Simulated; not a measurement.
# Al2O3 (R-3): notebook, part 2 of 2

Earlier steps stand in the parts before.

## (6) Band structure, r2SCAN

input.yaml reads:

```yaml
crystal:
  lattice:
    - [2.3988000139, 1.3849478338, 4.4627087]
    - [-2.3988000139, 1.3849478338, 4.4627087]
    - [0.0, -2.7698956675, 4.4627087]
  atoms:
    - { symbol: Al, position: [0.69319815, 0.69319815, 0.69319815] }
    - { symbol: Al, position: [0.30680185, 0.30680185, 0.30680185] }
    - { symbol: Al, position: [0.5, 0.5, 0.5] }
    - { symbol: Al, position: [0.0, 0.0, 0.0] }
    - { symbol: O, position: [0.10797252, 0.39603771, 0.72036147] }
    - { symbol: O, position: [0.27963853, 0.89202748, 0.60396229] }
    - { symbol: O, position: [0.60396229, 0.27963853, 0.89202748] }
    - { symbol: O, position: [0.39603771, 0.72036147, 0.10797252] }
    - { symbol: O, position: [0.72036147, 0.10797252, 0.39603771] }
    - { symbol: O, position: [0.89202748, 0.60396229, 0.27963853] }
hamiltonian:
  xc: r2scan
  pseudopotentials: { kind: paw }
kpoints:
  mp_grid: { grid: [5, 5, 5] }
  band_path:
    path:
      - [[0.0, 0.0, 0.0], [0.5, 0.0, 0.0], [0.5, 0.2308730922, -0.2308730922]]
      - [[0.7691269078, 0.5, 0.2308730922], [0.5, 0.5, 0.5], [0.0, 0.0, 0.0], [0.3654365461, 0.0, -0.3654365461]]
      - [[0.6345634539, 0.3654365461, 0.0], [0.5, 0.5, 0.0], [0.6345634539, 0.6345634539, 0.2308730922], [0.5, 0.5, 0.5]]
      - [[0.5, 0.0, 0.0], [0.7691269078, 0.3654365461, 0.3654365461]]
    npoints: 10
scf:
  occupations: { method: fermi_dirac, width: 0.05 }
  n_extra_bands: 25
output:
  forces: true
  stress: true
  eigenvalues: true
  fatbands: true
  write_density: true
  write_potential: true
  elf: true
  volumetric_format: npy
```

Potentials or basis: built-in PAW.

The run is started by

```
$ dft run input.yaml --threads 4 --pin off --max-ram 11264MiB --backend cpu --events-out ev --progress --plain --runs-dir out
```

Log:

```text
Warning: RAYON_NUM_THREADS=4 ignored (pool sized by the plan → 4); use --threads N
[... 80 lines left out ...]
  k-point 1: bands = ["-13.4043", "-11.4023", "-11.1428", "-11.1216", "-10.8296", "-10.7749", "0.0349", "0.7767", "1.2410", "1.3955", "1.8547", "2.5852", "2.6227", "3.9405", "4.3185", "4.6269", "4.8163", "5.3102", "5.3610", "5.5750", "5.6442", "6.1556", "6.4746", "6.5342", "14.3282", "17.1080", "17.8553", "18.5817", "18.9752", "19.4062", "19.9700", "20.2273", "20.7163", "21.2400", "21.3818", "22.0594", "22.1822", "22.3229", "22.7612", "23.3555", "23.7625", "24.3591", "24.8029", "25.3293", "25.5827", "26.3142", "27.3537", "27.8146", "28.6758"]
  k-point 2: bands = ["-12.8830", "-12.0513", "-11.2623", "-11.0922", "-10.8242", "-10.7644", "0.2236", "0.4186", "1.5948", "1.7355", "2.1244", "2.7906", "3.5785", "3.7943", "4.0399", "4.2656", "4.8021", "5.0218", "5.3463", "5.4290", "5.6599", "5.7896", "6.3357", "6.3821", "15.9331", "17.0518", "17.3313", "17.5975", "18.9597", "19.3351", "19.4976", "19.9963", "20.3048", "20.5182", "21.2763", "21.6412", "22.2945", "22.8371", "23.0537", "23.2197", "23.6612", "23.8668", "24.8554", "25.2759", "25.9854", "26.4912", "26.9854", "27.6925", "28.7478"]
  k-point 22: bands = ["-13.0351", "-11.8289", "-11.3104", "-11.1913", "-10.7906", "-10.7250", "0.5205", "1.0205", "1.6590", "1.8670", "2.5279", "2.5645", "3.0101", "3.5677", "3.9600", "4.1276", "4.4898", "4.8518", "5.2438", "5.3702", "5.4835", "5.6273", "6.1707", "6.3888", "16.1783", "16.5280", "18.1667", "18.5579", "19.1386", "19.5688", "19.7331", "20.2163", "20.6072", "20.7087", "20.9408", "22.0997", "22.2523", "22.6870", "22.8132", "23.2401", "23.8847", "23.9788", "24.1781", "24.5642", "25.0163", "25.6946", "27.9808", "28.1471", "29.4694"]
```

It took 10 s on 4 threads of Arm Neoverse V2, shared host; peak memory 0.72 GiB.

What came out:

```
Free energy             : -5589.8388 eV
Pressure                : 0.8 GPa
Largest force           : 0.043 eV/Å
Band gap on the k mesh  : 6.94 eV, indirect (least direct gap 6.95 eV)
Band gap along the path : 6.93 eV, indirect (least direct gap 6.95 eV)
```

Forces on the atoms (eV/Å):
```
Al   0.000  0.000  0.017
Al   0.000  0.000 -0.017
Al   0.000  0.000  0.000
Al   0.000  0.000  0.000
O   -0.020 -0.022  0.031
O   -0.029  0.006 -0.031
O    0.010 -0.028 -0.031
O   -0.010  0.028  0.031
O    0.029 -0.006  0.031
O    0.020  0.022 -0.031
```

Stress tensor (GPa, compression positive):
```
0.76 0.00 0.00
0.00 0.76 0.00
0.00 0.00 0.85
```

Levels at the corners of the path, in eV from the valence-band top:
| point | band 22 | band 23 | band 24 | band 25 | band 26 | band 27 |
| --- | --- | --- | --- | --- | --- | --- |
| Γ | -0.05 | -0.03 | -0.03 | 6.93 | 9.99 | 12.00 |
| L | -0.90 | -0.24 | -0.24 | 10.03 | 10.15 | 10.52 |
| B1 | -0.80 | -0.53 | -0.32 | 10.14 | 10.38 | 10.87 |
| B | -0.80 | -0.53 | -0.32 | 10.14 | 10.38 | 10.87 |
| Z | -0.84 | -0.08 | -0.08 | 9.24 | 9.26 | 11.71 |
| Γ | -0.05 | -0.03 | -0.03 | 6.93 | 9.99 | 12.00 |
| X | -0.73 | -0.46 | -0.33 | 9.89 | 10.41 | 10.75 |
| Q | -0.73 | -0.46 | -0.33 | 9.89 | 10.41 | 10.75 |
| F | -0.77 | -0.45 | -0.41 | 10.23 | 10.31 | 11.04 |
| P1 | -0.76 | -0.62 | -0.34 | 10.40 | 10.43 | 10.92 |
| Z | -0.84 | -0.08 | -0.08 | 9.24 | 9.26 | 11.71 |
| L | -0.90 | -0.24 | -0.24 | 10.03 | 10.15 | 10.52 |
| P | -0.76 | -0.62 | -0.34 | 10.40 | 10.43 | 10.92 |

Caveat: the PAW data sets come from PBE, with cores solved anew for the run's functional, which leaves a small shift of forces and pressure. r2SCAN opens gaps a little over a GGA but as a rule still falls short of measured ones.

## (7) Summary

| level | cutoff (eV) | gap on the mesh (eV) | pressure (GPa) | largest force (eV/Å) |
| --- | --- | --- | --- | --- |
| PBEsol | 420 | 5.96 | 2.8 | 0.15 |
| RPBE | 420 | 6.20 | 13.0 | 0.36 |
| revPBE | 420 | 6.17 | 11.8 | 0.33 |
| BLYP | 420 | 6.30 | 11.6 | 0.23 |
| r2SCAN | 500 | 6.94 | 0.8 | 0.04 |

Alike in all rows: task band structure; potentials or basis built-in PAW; no spin polarisation; cell as given; k mesh 5 × 5 × 5; smearing fermi-dirac 0.05 eV.

On the cell as given the gap runs from 5.95 eV (PBEsol) to 6.93 eV (r2SCAN). The pressure there spans 0.8 GPa (r2SCAN) to 13.0 GPa (RPBE); a positive pressure means that this level wants a larger cell, a negative one a smaller.

Caveats: the PAW data sets come from PBE, with cores solved anew for the run's functional, which leaves a small shift of forces and pressure.

Total energies depend on the potentials used, so only differences within one code and one set of settings carry meaning.
